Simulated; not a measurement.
## Reading a calculation: LaF3

**What was measured.** A cell as deposited of hexagonal LaF3 (space group P6_3/mmc), temperature not stated, from the Crystallography Open Database (1952), has a, c = 4.148, 7.354 Å and 13.70 Å³/atom.

Computed with an electronic-structure code (plane waves, PAW, 420 eV cutoff): PBE, scalar-relativistic, no spin polarisation, Γ-centred 8×8×4 mesh, 0.05 eV Gaussian smearing. The datasets are the program's generated set soft_2.

The start was a prototype's sites filled with these elements; the Crystallography Open Database holds the compound in this structure.

The relaxed structure (symmetry read at 0.01 Å). The structure is hexagonal, space group P6_3/mmc (No. 194). The conventional cell has a = 4.198 Å, b = 4.198 Å, c = 7.385 Å, α = 90.00°, β = 90.00°, γ = 120.00°. La (site symmetry -6m2) is surrounded by 11 F at 2.42 to 2.73 Å. F (site symmetry -6m2) is surrounded by 3 La at 2.42 Å and 6 F at 2.73 Å. F (site symmetry 3m) is surrounded by 4 La at 2.43 to 2.73 Å and 7 F at 2.53 to 2.73 Å. (Shells end 15 % past the nearest neighbour.)

Results at this level of theory:

- Volume: 14.09 Å³/atom
- Band gap: 5.81 eV
- Smallest direct gap: 5.90 eV
- Bader charges: La 2.35; F -0.77, -0.79 e
- f electrons (orthogonalised atomic orbitals): La 0.24
- Formation energy from the elements (0 K, uncorrected): -4.12 eV/atom
- Bulk modulus (Birch–Murnaghan): 107 GPa
- Pressure derivative B0′: 5.0
- Shear modulus (Hill): 20 GPa
- Young's modulus: 58 GPa
- Poisson's ratio: 0.41
- Elastically stable: yes

Formal charges La³⁺, F⁻ balance and leave closed shells on every ion, so a band insulator is expected, and the gap is 5.81 eV.

It is indirect: 5.81 eV, against 5.90 eV for the smallest direct gap. Within 0.6 eV of the edges the projected states are 97 % F 2p at the top of the valence band and 98 % La 4f at the bottom of the conduction band. The gap runs from the anion's p states to empty La levels; semilocal functionals put empty 4f levels too low, so in the real crystal the edge is more likely La 5d.

**Question.** How ionic is it?

**Answer.** Bader charges against formal ones: La +2.35 (+3), F −0.78 (−1). The cations give up 78 % of the formal charge; Bader charges stay under formal ones because the anions' density reaches into the cations' basins.

**Question.** How stiff is it, in energy terms?

**Answer.** B0·V0 = 106.7 GPa × 14.09 Å³ = 9.38 eV/atom sets the scale: near the minimum ΔE ≈ ½ B0 V0 x², with x = V/V0 − 1, and a pressure of 1.1 GPa squeezes the volume by about 1 %. At the ends of the curve: x = −5.5 % predicts 14.3 meV/atom and the run gives 16.0; x = +10.0 % predicts 46.7 meV/atom and the run gives 38.7. The lopsidedness is anharmonic: atoms resist being pushed together more than being pulled apart.

**Comparison.** The computed cell (4.198, 7.385 Å, 14.09 Å³/atom) differs from the database's by +2.8 % in volume, about +0.9 % in length. PBE usually overestimates volumes by a few per cent. The static lattice also lacks zero-point motion and thermal expansion, roughly 0.8 to 2.1 % in volume at 300 K (room temperature assumed) by Grüneisen's rule, γ·3k_BT/(B0·V0) with γ of 1 to 2.5, so its own overestimate is larger than the figure.

Kohn–Sham gaps of semilocal functionals lie under measured ones, often by a third or more. Spin–orbit coupling, which matters for such heavy elements, is left out.

Wall times with 8 atoms in the input, where recorded: PBE fixed-volume relaxation (7 runs), 2.6 to 3.2 s each; PBE single point, 9.8 s; PBE elastic-constant run, 35 s. They ran on 4 threads of AMD EPYC 9B45 (Zen 5). Launch command: `dft run input.yaml --threads 4 --pin off --max-ram 8192MiB --backend cpu --events-out ev --progress --plain --runs-dir out`. Each time covers all that its run computed. The hosts were shared, and the program was a development build.
